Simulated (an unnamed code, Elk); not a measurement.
## LiBr: Kohn–Sham core eigenvalues

```
CELL_PARAMETERS angstrom
0.00000 2.74450 2.74450
2.74450 0.00000 2.74450
2.74450 2.74450 0.00000
ATOMIC_POSITIONS crystal
Li 0.00000 0.00000 0.00000
Br 0.50000 0.50000 0.50000
```

Atom numbers follow the list: Li1, Br2.

Conventional cell: a = 5.489 Å, b = 5.489 Å, c = 5.489 Å, α = 90.00°, β = 90.00°, γ = 90.00°. Li (atom 1) has 6 Br at 2.74 Å as nearest neighbours. Around Br (atom 2) lie 6 Li at 2.74 Å.

The cell is COD entry 1011363, as deposited and not checked against the literature; nothing was relaxed. It is an old determination, and later ones may differ.

All numbers below come from DFT, PBE, all-electron APW+lo, Dirac cores, scalar-relativistic bands (Elk 11.2.3 with local patches).

Numerical set-up: a Γ-centred 9×9×9 k mesh, Fermi–Dirac smearing of 0.0272 eV, R·Kmax = 8 on the mean sphere radius, lmax = 10, no spin polarisation; the unnamed code's LAPW agrees with Elk's plain run of this crystal within 0.15 eV in the gap (where the two part, Elk's levels and gaps are left out).

Levels are Kohn–Sham eigenvalues in eV below the valence-band top. Cores are solved by the Dirac equation on point nuclei, without Breit or QED terms; the bands are scalar-relativistic. These are initial-state values: measured binding energies are usually larger (except deep s levels of the heaviest atoms), while splittings and shifts carry over better.

Br2 (sphere radius 2.40 bohr, 33.56 e inside): 1s 13305.8, 2s 1724.48, 2p1/2 1552.11, 2p3/2 1504.61, 3s 230.14, 3p1/2 170.21, 3p3/2 163.38

What are the spin–orbit splittings of the core shells of Br2?

2p 47.5 eV, 3p 6.8 eV.

Shifts from these values (positive: deeper below the valence-band top) under changes of the run:

| change | Br2 1s (eV) | Br2 3p3/2 (eV) |
| --- | --- | --- |
| functional revPBE | +0.78 | -0.02 |
| functional PBEsol | -10.04 | -0.17 |
| volume scaled by 1.03 | -0.03 | -0.04 |
| volume scaled by 0.97 | +0.03 | +0.03 |

Wall times with 2 atoms in the input: unnamed code, 6.5 s, on one thread of Arm Neoverse N1 or Arm Neoverse V1 (where recorded). The times give a sense of scale. Some hosts were shared, so the times are rough. The unnamed code was a development build.
